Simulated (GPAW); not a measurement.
Runs of GPAW 26.7.0 on SnO. Symmetry: P4/nmm, No. 129, tetragonal system. The conventional cell has a = 3.814 Å, b = 3.814 Å, c = 4.887 Å, α = 90.00°, β = 90.00°, γ = 90.00°. Sn (site symmetry 4mm) has 4 O at 2.23 Å as nearest neighbours. O (site symmetry -4m2) has 4 Sn at 2.23 Å as nearest neighbours. The cell is a database's computed one.

```tsv
task	level	potentials or basis	cell	k mesh	cutoff (eV)	smearing	response ecut	maxiter	response k mesh	response bands	kernels	mesh quality	gap on the mesh (eV)	pressure (GPa)	largest force (eV/Å)
dielectric tensor	LDA	the program's PAW data sets (release 1.2.1) made for this functional, pw	as given	6 × 6 × 5	550	fermi-dirac 0.001 eV	80 eV	150	9 × 9 × 7	60	["RPA"]	not flagged	0.23	-	-
band structure	r2SCAN	GPAW PAW data sets (gpaw-data 1.2.1), pw	as given	6 × 6 × 5	800	fermi-dirac 0.05 eV	-	150	-	-	-	not flagged	(a)	(b)	(c)
dielectric tensor	LDA	the program's PAW data sets (release 1.2.1) made for this functional, pw	as given	6 × 6 × 5	600	fermi-dirac 0.001 eV	80 eV	150	12 × 12 × 10	60	["RPA", "ALDA_X", "LR0.1"]	not flagged	0.23	-	-
single point	TB-mBJ	GPAW PAW data sets for LDA (gpaw-data 1.2.1), pw	as given	6 × 6 × 6	800	fermi-dirac 0.05 eV	-	150	-	-	-	not flagged	0.24	-	-
relaxation of cell and atoms	PBEsol+D4	PAW data sets generated in the run's folder for this functional, pw	relaxed	4 × 4 × 4	800	fermi-dirac 0.05 eV	-	150	-	-	-	coarse	none	0.0	0.02
single point	PBE	GPAW PAW data sets (gpaw-data 1.2.1), pw	as given	6 × 6 × 5	600	fermi-dirac 0.05 eV	-	120	-	-	-	not flagged	0.15	0.3	0.32
```

Alike in all rows: no spin polarisation.

Estimate the missing entries.

(a) 0.28; (b) -0.6; (c) 0.10.

Caveats: some runs use coarse meshes; spin-orbit coupling is left out, which moves the levels of the heavy elements (some runs); the long-wavelength limit can be off by a per cent or two (some runs); the gap is small at this level, which inflates the dielectric constant (some runs); an odd mesh through Γ misses points on the zone boundary, where band edges often lie (some runs); the PAW data sets were made with another functional, which shifts forces and pressure a little (some runs); a model potential gives levels but no total energy (some runs); the real-space grid changes only in steps as the cell moves (some runs).

A k mesh can miss the band edges, and the runs leave out spin-orbit coupling on Sn.

A gap of «none» marks a metal or a gap under the smearing width.

Not every run made on this cell is shown here.

Timing: 6 timed runs behind this (inputs of 4 atoms) took 1.9 to 15 min of wall time each (median 5.4 min), on one thread of various Arm Neoverse and Intel Xeon processors. Of these: PBE single point, 1.9 min; TB-mBJ single point, 4.6 min; r2SCAN band structure, 5.9 min; PBEsol+D4 cell relaxation, 11 min. This isn't a like-for-like benchmark. The hosts were shared with other jobs, which can slow a run.
